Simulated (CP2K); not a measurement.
TiO:

```
CELL_PARAMETERS angstrom
4.98909 0.00000 0.00000
-2.49454 4.32068 0.00000
0.00000 0.00000 2.87331
ATOMIC_POSITIONS crystal
Ti 0.99535 0.01047 0.03022
Ti 0.31373 0.65595 0.49455
Ti 0.62127 0.30569 0.49221
O 0.97628 0.34910 0.00899
O 0.36817 0.00792 0.98975
O 0.62301 0.60288 0.98198
```

The cell comes from a database or a generator and needn't be the stable form of this composition.

The cell isn't the ideal one: atoms moved at random, drawn with an rms of 0.15 Å.

- Program: CP2K 2026.2
- Task: relaxation of the atoms
- Functional: RPBE
- Potentials or basis: POTENTIAL_UZH Ti GTH-PBE-q12, O GTH-PBE-q6; TZVP-MOLOPT-PBE-GTH basis
- Density cutoff: 8163 eV
- k mesh: 6 × 6 × 9
- Occupations: gaussian, width 0.1 eV
- Spin: no spin polarisation

At the start: pressure 17.6 GPa; volume 10.32 Å³/atom.

Task: Where does the relaxation end?

Result: Over 10 steps the energy falls by 163.4 meV/atom; space group P-62m (No. 189, to 0.05 Å).

Step by step:
| step | energy change (eV) | largest force (eV/Å) |
| --- | --- | --- |
| 1 | 0.0000 | 4.8433 |
| 2 | -0.6989 | 2.5147 |
| 3 | -0.9055 | 1.2830 |
| 4 | -0.9501 | 0.5737 |
| 5 | -0.9704 | 0.3531 |
| 6 | -0.9776 | 0.2257 |
| 7 | -0.9796 | 0.1098 |
| 8 | -0.9804 | 0.0362 |
| 9 | -0.9805 | 0.0115 |
| 10 | -0.9805 | 0.0115 |

Final structure:
```
CELL_PARAMETERS angstrom
4.98909 0.00000 0.00000
-2.49454 4.32068 0.00000
0.00000 0.00000 2.87331
ATOMIC_POSITIONS crystal
Ti 0.98097 0.98880 0.00010
Ti 0.31440 0.65540 0.49979
Ti 0.64765 0.32198 0.49994
O 0.98155 0.38360 0.99990
O 0.37500 0.98818 0.99980
O 0.58663 0.59433 0.99986
```

Caveat: the potentials were made for another functional, which shifts forces and pressure; the basis of atomic orbitals isn't converged, which shifts pressures, moduli and gaps.

The RPBE relaxation behind this (6 atoms in its input) took 33 min of wall time on one thread of Arm Neoverse V1. Command: `OMP_NUM_THREADS=1 cp2k.psmp -i tio_relax.inp -o tio_relax.out`. The host was shared, so the time is rough.
